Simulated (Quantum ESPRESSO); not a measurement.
# TlCl (P1) in Quantum ESPRESSO: convergence with wavefunction cutoff

Aim: find how far wavefunction cutoff must go before the results for TlCl settle, at LDA. This setting moves, with any that are tied to it; all else stays.

All numbers are computed with Quantum ESPRESSO 7.5; they aren't measurements. Logs are shortened: lines on timing, memory, paths and dates and some standing lists are left out, and cuts for length are marked.

## Step 1: The cell of the first run

The typed cell holds 2 atoms: a = 3.834 Å, b = 3.834 Å, c = 3.834 Å, α = 90.00°, β = 90.00°, γ = 90.00°.

The cell isn't the ideal one: atoms moved at random, drawn with an rms of 0.05 Å.

## Step 2: With wavefunction cutoff 18 Ry

Input file pw.in:

```
&CONTROL
  calculation = 'scf'
  prefix = 'pwscf'
  outdir = './tmp'
  pseudo_dir = './pseudo'
  tprnfor = .true.
  tstress = .true.
  disk_io = 'nowf'
/
&SYSTEM
  ibrav = 0
  nat = 2
  ntyp = 2
  ecutwfc = 18
  ecutrho = 360
  nbnd = 16
  occupations = 'smearing'
  smearing = 'mp'
  degauss = 0.00999582
/
&ELECTRONS
  conv_thr = 4d-10
  electron_maxstep = 120
  mixing_beta = 0.5
/
ATOMIC_SPECIES
Tl   204.3800 tl_lda_v1.2.uspp.F.UPF
Cl    35.4500 cl_lda_v1.4.uspp.F.UPF
CELL_PARAMETERS angstrom
   3.8340000000    0.0000000000    0.0000000000
   0.0000000000    3.8340000000    0.0000000000
   0.0000000000    0.0000000000    3.8340000000
ATOMIC_POSITIONS crystal
Tl    -0.0100740000    0.0085560000    0.0146510000
Cl     0.4974190000    0.5070550000    0.4963650000
K_POINTS automatic
7 7 7 0 0 0
```

Potentials or basis: GBRV 1.5 LDA.

Started as:

```
> OMP_NUM_THREADS=1 pw.x -in pw.in > pw.out
```

It took 37 s on 1 thread of Arm Neoverse N1, shared host; peak memory 0.19 GiB.

What came out:

```yaml
Free_energy: -2423.9407 eV
Pressure: -15.5 GPa
Band_gap_on_the_k_mesh: 2.38 eV, indirect (least direct gap 2.38 eV)
```

## Step 3: With wavefunction cutoff 22 Ry

pw.in, as its differences from that of step 2:

```diff
@@ -13,3 +13,3 @@
   ntyp = 2
-  ecutwfc = 18
+  ecutwfc = 22
   ecutrho = 360
```

Potentials or basis: GBRV 1.5 LDA.

Started as:

```
> OMP_NUM_THREADS=1 pw.x -in pw.in > pw.out
```

Wall time 66 s (1 thread of Arm Neoverse N1, shared host); peak memory 0.2 GiB.

Results:

* Free energy: -2425.0537 eV
* Pressure: -10.8 GPa
* Largest force: 0.008 eV/Å
* Band gap on the k mesh: 2.36 eV, indirect (least direct gap 2.37 eV)

## Step 4: With wavefunction cutoff 27 Ry

pw.in, as its differences from that of step 3:

```diff
@@ -13,3 +13,3 @@
   ntyp = 2
-  ecutwfc = 22
+  ecutwfc = 27
   ecutrho = 360
```

Started as:

```
> OMP_NUM_THREADS=1 pw.x -in pw.in > pw.out
```

Wall time 73 s (1 thread of Arm Neoverse N1, shared host); peak memory 0.21 GiB.

Results:

| Property | Result |
| --- | --- |
| Free energy | -2425.4841 eV |
| Pressure | -4.2 GPa |
| Largest force | 0.008 eV/Å |
| Band gap on the k mesh | 2.35 eV, indirect (least direct gap 2.36 eV) |

## Step 5: With wavefunction cutoff 31 Ry

pw.in, as its differences from that of step 4:

```diff
@@ -13,3 +13,3 @@
   ntyp = 2
-  ecutwfc = 27
+  ecutwfc = 31
   ecutrho = 360
```

Started as:

```
> OMP_NUM_THREADS=1 pw.x -in pw.in > pw.out
```

Run time: 73 s. Hardware: 1 thread of Arm Neoverse N1, shared host; peak memory 0.22 GiB.

Results:

- Free energy: -2425.5149 eV
- Pressure: -3.5 GPa
- Largest force: 0.007 eV/Å
- Band gap on the k mesh: 2.35 eV, indirect (least direct gap 2.36 eV)

## Step 6: With wavefunction cutoff 36 Ry

pw.in, as its differences from that of step 5:

```diff
@@ -13,3 +13,3 @@
   ntyp = 2
-  ecutwfc = 31
+  ecutwfc = 36
   ecutrho = 360
```

Potentials or basis: GBRV 1.5 LDA.

Started as:

```
> OMP_NUM_THREADS=1 pw.x -in pw.in > pw.out
```

Wall time 1.8 min (1 thread of Arm Neoverse N1, shared host); peak memory 0.23 GiB.

It converged, with:

* Free energy: -2425.5718 eV
* Pressure: -4.2 GPa
* Largest force: 0.007 eV/Å
* Band gap on the k mesh: 2.35 eV, indirect (least direct gap 2.36 eV)

## Step 7: With wavefunction cutoff 40 Ry

pw.in, as its differences from that of step 6:

```diff
@@ -13,3 +13,3 @@
   ntyp = 2
-  ecutwfc = 36
+  ecutwfc = 40
   ecutrho = 360
```

Started as:

```
> OMP_NUM_THREADS=1 pw.x -in pw.in > pw.out
```

It took 2.1 min on 1 thread of Arm Neoverse N1, shared host; peak memory 0.24 GiB.

Results (log left out):

| Item | Value |
| --- | --- |
| Free energy | -2425.6275 eV |
| Pressure | -4.0 GPa |
| Largest force | 0.007 eV/Å |
| Band gap on the k mesh | 2.35 eV, indirect (least direct gap 2.36 eV) |

## Step 8: With wavefunction cutoff 45 Ry

pw.in, as its differences from that of step 7:

```diff
@@ -13,3 +13,3 @@
   ntyp = 2
-  ecutwfc = 40
+  ecutwfc = 45
   ecutrho = 360
```

Started as:

```
> OMP_NUM_THREADS=1 pw.x -in pw.in > pw.out
```

It took 1.9 min on 1 thread of Arm Neoverse N1, shared host; peak memory 0.26 GiB.

Results (log left out):

```yaml
Free_energy: -2425.6563 eV
Pressure: -3.3 GPa
Largest_force: 0.007 eV/Å
Band_gap_on_the_k_mesh: 2.35 eV, indirect (least direct gap 2.36 eV)
```

## Step 9: With wavefunction cutoff 54 Ry

pw.in, as its differences from that of step 8:

```diff
@@ -13,4 +13,4 @@
   ntyp = 2
-  ecutwfc = 45
-  ecutrho = 360
+  ecutwfc = 54
+  ecutrho = 432
   nbnd = 16
```

Potentials or basis: GBRV 1.5 LDA.

Started as:

```
> OMP_NUM_THREADS=1 pw.x -in pw.in > pw.out
```

Wall time 3.6 min (1 thread of Arm Neoverse N1, shared host); peak memory 0.33 GiB.

Results (log left out):

```yaml
Free_energy: -2425.6633 eV
Pressure: -3.4 GPa
Largest_force: 0.007 eV/Å
Band_gap_on_the_k_mesh: 2.35 eV, indirect (least direct gap 2.36 eV)
```

## Step 10: With wavefunction cutoff 68 Ry

pw.in, as its differences from that of step 9:

```diff
@@ -13,4 +13,4 @@
   ntyp = 2
-  ecutwfc = 54
-  ecutrho = 432
+  ecutwfc = 68
+  ecutrho = 544
   nbnd = 16
```

Potentials or basis: GBRV 1.5 LDA.

Started as:

```
> OMP_NUM_THREADS=1 pw.x -in pw.in > pw.out
```

pw.out:

```text
This program is part of the open-source Quantum ESPRESSO suite
     for quantum simulation of materials; please cite
         "P. Giannozzi et al., J. Phys.:Condens. Matter 21 395502 (2009);
         "P. Giannozzi et al., J. Phys.:Condens. Matter 29 465901 (2017);
         "P. Giannozzi et al., J. Chem. Phys. 152 154105 (2020);
     in publications or presentations arising from this work. More details at

     G-vector sticks info
     --------------------
     sticks:   dense  smooth     PW     G-vecs:    dense   smooth      PW
     Sum        2253    1129    333                81313    28671    4553

     Using Slab Decomposition

     bravais-lattice index     =            0
     lattice parameter (alat)  =       7.2452  a.u.
     unit-cell volume          =     380.3233 (a.u.)^3
     number of atoms/cell      =            2
     number of atomic types    =            2
     number of electrons       =        20.00
     number of Kohn-Sham states=           16
     kinetic-energy cutoff     =      68.0000  Ry
     charge density cutoff     =     544.0000  Ry
     scf convergence threshold =      4.0E-10
     mixing beta               =       0.5000
     number of iterations used =            8  plain     mixing
     Exchange-correlation=  SLA  PZ   NOGX NOGC
                           (   1   1   0   0   0   0   0)

     celldm(1)=   7.245210  celldm(2)=   0.000000  celldm(3)=   0.000000
     celldm(4)=   0.000000  celldm(5)=   0.000000  celldm(6)=   0.000000

     crystal axes: (cart. coord. in units of alat)
               a(1) = (   1.000000   0.000000   0.000000 )
               a(2) = (   0.000000   1.000000   0.000000 )
               a(3) = (   0.000000   0.000000   1.000000 )

     reciprocal axes: (cart. coord. in units 2 pi/alat)
               b(1) = (  1.000000  0.000000  0.000000 )
               b(2) = (  0.000000  1.000000  0.000000 )
               b(3) = (  0.000000  0.000000  1.000000 )

     PseudoPot. # 1 for Tl read from file:
     tl_lda_v1.2.uspp.F.UPF
     Pseudo is Ultrasoft + core correction, Zval = 13.0
     Generated by new atomic code, or converted to UPF format
     Using radial grid of  899 points,  6 beta functions with:
                l(1) =   0
                l(2) =   0
                l(3) =   1
                l(4) =   1
                l(5) =   2
                l(6) =   2
     Q(r) pseudized with  6 coefficients,  rinner =    1.100   1.100   1.100
                                                       1.100   1.100

     PseudoPot. # 2 for Cl read from file:
     cl_lda_v1.4.uspp.F.UPF
     Pseudo is Ultrasoft + core correction, Zval =  7.0
     Generated by new atomic code, or converted to UPF format
     Using radial grid of  909 points,  6 beta functions with:
                l(1) =   0
                l(2) =   0
                l(3) =   1
                l(4) =   1
                l(5) =   2
                l(6) =   2
     Q(r) pseudized with  8 coefficients,  rinner =    1.300   1.300   1.300
                                                       1.300   1.300

     atomic species   valence    mass     pseudopotential
     Tl               13.00   204.38000     Tl( 1.00)
     Cl                7.00    35.45000     Cl( 1.00)

     No symmetry found

   Cartesian axes

     site n.     atom                  positions (alat units)
         1        Tl     tau(   1) = (  -0.0100740   0.0085560   0.0146510  )
         2        Cl     tau(   2) = (   0.4974190   0.5070550   0.4963650  )

     number of k points=   172  Methfessel-Paxton smearing, width (Ry)=  0.0100

     Number of k-points >= 100: set verbosity='high' to print them.

     Dense  grid:    81313 G-vectors     FFT dimensions: (  54,  54,  54)

     Smooth grid:    28671 G-vectors     FFT dimensions: (  40,  40,  40)

     Initial potential from superposition of free atoms

     starting charge      19.9966, renormalised to      20.0000

     negative rho (up, down):  6.279E-02 0.000E+00
     Starting wfcs are   13 randomized atomic wfcs +    3 random wfcs

     Self-consistent Calculation

     iteration #  1     ecut=    68.00 Ry     beta= 0.50
     Davidson diagonalization with overlap
     ethr =  1.00E-02,  avg # of iterations =  5.8

     Threshold (ethr) on eigenvalues was too large:
     Diagonalizing with lowered threshold

     Davidson diagonalization with overlap
     ethr =  3.78E-04,  avg # of iterations =  2.5

     negative rho (up, down):  6.279E-02 0.000E+00

     total energy              =    -178.26329115 Ry
     estimated scf accuracy    <       0.07455350 Ry

     iteration #  2     ecut=    68.00 Ry     beta= 0.50
     Davidson diagonalization with overlap
     ethr =  3.73E-04,  avg # of iterations =  2.1

     negative rho (up, down):  6.233E-02 0.000E+00

     total energy              =    -178.28319370 Ry
     estimated scf accuracy    <       0.00820133 Ry

     iteration #  3     ecut=    68.00 Ry     beta= 0.50
     Davidson diagonalization with overlap
     ethr =  4.10E-05,  avg # of iterations =  3.6

     negative rho (up, down):  6.184E-02 0.000E+00

     total energy              =    -178.28435457 Ry
     estimated scf accuracy    <       0.00069431 Ry

     iteration #  4     ecut=    68.00 Ry     beta= 0.50
     Davidson diagonalization with overlap
     c_bands:  1 eigenvalues not converged
     c_bands:  1 eigenvalues not converged
     c_bands:  1 eigenvalues not converged
     ethr =  3.47E-06,  avg # of iterations =  6.1

     negative rho (up, down):  6.182E-02 0.000E+00

     total energy              =    -178.28444239 Ry
     estimated scf accuracy    <       0.00001153 Ry

     iteration #  5     ecut=    68.00 Ry     beta= 0.50
     Davidson diagonalization with overlap
     ethr =  5.77E-08,  avg # of iterations =  4.6

     negative rho (up, down):  6.179E-02 0.000E+00

     total energy              =    -178.28445038 Ry
     estimated scf accuracy    <       0.00000155 Ry

     iteration #  6     ecut=    68.00 Ry     beta= 0.50
     Davidson diagonalization with overlap
     ethr =  7.74E-09,  avg # of iterations =  3.2

     negative rho (up, down):  6.178E-02 0.000E+00

     total energy              =    -178.28445085 Ry
     estimated scf accuracy    <       0.00000047 Ry

     iteration #  7     ecut=    68.00 Ry     beta= 0.50
     Davidson diagonalization with overlap
     ethr =  2.35E-09,  avg # of iterations =  1.8

     negative rho (up, down):  6.178E-02 0.000E+00

     total energy              =    -178.28445087 Ry
     estimated scf accuracy    <       0.00000005 Ry

     iteration #  8     ecut=    68.00 Ry     beta= 0.50
     Davidson diagonalization with overlap
     ethr =  2.50E-10,  avg # of iterations =  4.1

     negative rho (up, down):  6.178E-02 0.000E+00

     total energy              =    -178.28445090 Ry
     estimated scf accuracy    <          4.5E-09 Ry

     iteration #  9     ecut=    68.00 Ry     beta= 0.50
     Davidson diagonalization with overlap
     ethr =  2.24E-11,  avg # of iterations =  3.5

     negative rho (up, down):  6.178E-02 0.000E+00

     total energy              =    -178.28445090 Ry
     estimated scf accuracy    <          5.5E-10 Ry

     iteration # 10     ecut=    68.00 Ry     beta= 0.50
     Davidson diagonalization with overlap
     ethr =  2.75E-12,  avg # of iterations =  3.6

     negative rho (up, down):  6.178E-02 0.000E+00

     End of self-consistent calculation

     Number of k-points >= 100: set verbosity='high' to print the bands.

     the Fermi energy is     5.7893 ev

!    total energy              =    -178.28445090 Ry
     estimated scf accuracy    <          8.3E-12 Ry
     smearing contrib. (-TS)   =       0.00000000 Ry
     internal energy E=F+TS    =    -178.28445090 Ry

     The total energy is F=E-TS. E is the sum of the following terms:
     one-electron contribution =     -29.64525416 Ry
     hartree contribution      =      28.04406362 Ry
     xc contribution           =     -71.18824418 Ry
     ewald contribution        =    -105.49501618 Ry

     convergence has been achieved in  10 iterations

     negative rho (up, down):  6.178E-02 0.000E+00

     Forces acting on atoms (cartesian axes, Ry/au):

     atom    1 type  1   force =    -0.00011036    0.00002250    0.00027117
     atom    2 type  2   force =     0.00011036   -0.00002250   -0.00027117

     Total force =     0.000415     Total SCF correction =     0.000006

     Computing stress (Cartesian axis) and pressure

     negative rho (up, down):  6.178E-02 0.000E+00
          total   stress  (Ry/bohr**3)                   (kbar)     P=      -31.85
  -0.00021679  -0.00000007  -0.00000078          -31.89       -0.01       -0.11
  -0.00000007  -0.00021700   0.00000016           -0.01      -31.92        0.02
  -0.00000078   0.00000016  -0.00021574           -0.11        0.02      -31.74

=------------------------------------------------------------------------------=
   JOB DONE.
=------------------------------------------------------------------------------=
```

Run time: 4.7 min. Hardware: 1 thread of Arm Neoverse N1, shared host; peak memory 0.46 GiB.

Results:

```yaml
Free_energy: -2425.6835 eV
Pressure: -3.2 GPa
Largest_force: 0.008 eV/Å
Band_gap_on_the_k_mesh: 2.35 eV, indirect (least direct gap 2.36 eV)
```

## Step 11: The series at a glance

```
wavefunction cutoff  energy less the tightest run, at zero smearing (meV/atom)  pressure (GPa)  largest force (eV/Å)  gap on the mesh (eV)  SCF cycles  CPU time (s)  peak memory (GiB)
              18 Ry                                                     871.40          -15.53                 0.001                 2.376           9            37               0.19
              22 Ry                                                     314.92          -10.81                 0.008                 2.363          10            66                0.2
              27 Ry                                                      99.70           -4.24                 0.008                 2.355          10            73               0.21
              31 Ry                                                      84.29           -3.48                 0.007                 2.353           9            73               0.22
              36 Ry                                                      55.85           -4.25                 0.007                 2.353           9           110               0.23
              40 Ry                                                      28.01           -3.99                 0.007                 2.353          10           130               0.24
              45 Ry                                                      13.60           -3.32                 0.007                 2.353          10           110               0.26
              54 Ry                                                      10.14           -3.35                 0.007                 2.353          10           210               0.33
              68 Ry                                                       0.00           -3.18                 0.008                 2.353          10           280               0.46
```

Against the tightest run, the largest force stays within 0.005 eV/Å from 22 Ry on; the gap on the mesh stays within 0.01 eV from 27 Ry on. Not settled before the last step: the energy (to 1 meV/atom), the pressure (to 0.1 GPa). The tightest run that finished is the yardstick and may itself not be fully converged.

Caveats: this smearing can shift energies of a crystal with a gap; spin-orbit coupling is left out, which as a rule narrows the gap of such compounds by several tenths of an eV; an odd mesh through Γ misses points on the zone boundary, where band edges often lie.
